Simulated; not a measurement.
**LaTaO4**

**The experiment.** The Crystallography Open Database holds a cell as deposited of orthorhombic LaTaO4 (space group Cmc2_1), temperature not stated (2015, doi:10.1039/c4dt03721a): axes, shortest first, 3.946, 5.664, 14.706 Å, 13.70 Å³/atom.

The computed numbers are results of PBE, scalar-relativistic (no spin polarisation) in a plane-wave PAW code at 420 eV, 6×6×4 k-mesh, Gaussian smearing of 0.05 eV. The datasets are the program's generated set soft_2.

```cif
data_structure
_symmetry_space_group_name_H-M 'Cmc2_1'
_symmetry_Int_Tables_number 36
_cell_length_a 3.9694
_cell_length_b 14.9818
_cell_length_c 5.6689
_cell_angle_alpha 90.000
_cell_angle_beta 90.000
_cell_angle_gamma 90.000
_cell_volume 337.12
loop_
_atom_site_label
_atom_site_type_symbol
_atom_site_symmetry_multiplicity
_atom_site_Wyckoff_symbol
_atom_site_fract_x
_atom_site_fract_y
_atom_site_fract_z
_atom_site_occupancy
La1 La 4 a 0.50000 0.67547 0.82977 1
Ta1 Ta 4 a 0.50000 0.91542 0.78111 1
O1 O 4 a 0.50000 0.80166 0.57165 1
O2 O 4 a 0.50000 0.83654 0.04794 1
O3 O 4 a 0.00000 0.91150 0.74554 1
O4 O 4 a 0.50000 0.97166 0.44198 1
```

The chain of runs began from a cell as deposited in COD, expanded in volume.

The cell above was scaled in volume, and shape and atoms were relaxed at each volume within its symmetry. Energies are counted from the cell above.

Cell and atoms are those of this level's equilibrium.

```
V (Å³/atom)  ΔE (meV/atom)  P (GPa)  gap on the mesh (eV)
      13.27              ?        ?                     ?
      13.48            8.2      4.9                  3.37
      13.77            1.9      2.3                  3.43
      14.05            0.0      0.0                  3.48
      14.33            1.7     -1.9                  3.47
      14.61            6.5     -3.5                  3.44
      15.03           18.4     -5.5                  3.35
      15.45           34.9     -7.2                  3.25
```

Fill in the withheld row.

ΔE (meV/atom): 16.0, P (GPa): 7.1, gap on the mesh (eV): 3.29.

What do the points give for the equilibrium volume, the bulk modulus and its pressure derivative (third-order Birch–Murnaghan)?

V0 = 14.05 Å³/atom, B0 = 103 GPa, B0′ = 7.0.

B0·V0 = 103.1 GPa × 14.05 Å³ = 9.04 eV/atom sets the scale: near the minimum ΔE ≈ ½ B0 V0 x², with x = V/V0 − 1, and a pressure of 1.0 GPa squeezes the volume by about 1 %. At the ends of the curve: x = −5.5 % predicts 13.7 meV/atom and the run gives 16.0; x = +10.0 % predicts 45.0 meV/atom and the run gives 34.9. Compression costs more and expansion less than the parabola says, since the crystal stiffens as it shrinks; B0′ measures that.

**Against experiment.** PBE gives 3.969, 5.669, 14.982 Å and 14.05 Å³/atom, +2.6 % in volume (+0.8 % in length) from the database's cell. The axes miss by +0.6 %, +0.1 %, +1.9 %. PBE usually overestimates volumes by a few per cent. The static lattice also lacks zero-point motion and thermal expansion, roughly 0.9 to 2.1 % in volume at 300 K (room temperature assumed) by Grüneisen's rule, γ·3k_BT/(B0·V0) with γ of 1 to 2.5, so its own overestimate is larger than the figure. Spin–orbit coupling, left out, also moves the volume of such heavy elements' compounds.

Semilocal functionals underestimate band gaps, commonly by a third or more. These numbers lack spin–orbit coupling.

Wall-clock times with 12 atoms in the input, where recorded: PBE single point, 83 s; PBE fixed-volume relaxation (7 runs), 84 s to 2.5 min each. They ran on 4 threads of Arm Neoverse V2. Launch command: `dft run input.yaml --threads 4 --pin off --max-ram 8192MiB --backend cpu --events-out ev --progress --plain --runs-dir out`. Each time covers all that its run computed. The hosts were shared, and the program was a development build.
